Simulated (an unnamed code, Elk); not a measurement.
**Bands of KBr**

```yaml
crystal:
  lattice:
    - [0.00000, 3.29250, 3.29250]
    - [3.29250, 0.00000, 3.29250]
    - [3.29250, 3.29250, 0.00000]
  atoms:
    - { symbol: K, position: [0.00000, 0.00000, 0.00000] }
    - { symbol: Br, position: [0.50000, 0.50000, 0.50000] }
```

Atom numbers follow the list: K1, Br2.

The cell is COD entry 1010046, as deposited and not checked against the literature; nothing was relaxed. It is an old determination, and later ones may differ.

Theory: DFT, TB-mBJ exchange potential with LDA correlation, all-electron APW+lo, Dirac cores, scalar-relativistic bands (Elk 11.2.3 with local patches).

Settings: a Γ-centred 7×7×7 k mesh, Fermi–Dirac smearing of 0.0136 eV, R·Kmax = 8 on the mean sphere radius, lmax = 10, no spin polarisation; local orbitals for empty d or f shells were added to the species files; the unnamed code's LAPW agrees with Elk's plain run of this crystal within 0.15 eV in the gap (where the two part, Elk's levels and gaps are left out).

Points in fractions of the reciprocal vectors of this cell: Γ (0, 0, 0), X (0.5, 0, 0.5), U (0.625, 0.25, 0.625), K (0.375, 0.375, 0.75), L (0.5, 0.5, 0.5), W (0.5, 0.25, 0.75). The path joins them by straight lines in the order Γ–X–U–K–Γ–L–W–X; legs that retrace an earlier one aren't tabulated. Energies are in eV from the top of the valence band.

Problem. List the levels at L between -8 and 6 eV.

Solution. -0.83, -0.25 (×2).

Problem. List the levels at Γ between -8 and 6 eV.

Solution. 0.00 (×3).

Problem. List the levels at X between -8 and 6 eV.

Solution. -0.59, -0.22 (×2).

Problem. What is the band gap?

Solution. 6.98 eV, direct at Γ.

Problem. What is the character of the state at the top of the valence band on the path?

Solution. Br p 71 % inside the spheres, with 28 % between them (or in higher l).

Problem. What is the character of the state at the bottom of the conduction band on the path?

Solution. Br s 10 %, K s 7 % inside the spheres, with 82 % between them (or in higher l).

Wall-clock times with 2 atoms in the input: unnamed code, 11 s on one thread of Arm Neoverse V1. The hosts were shared, so the times are rough. The unnamed code was a development build.
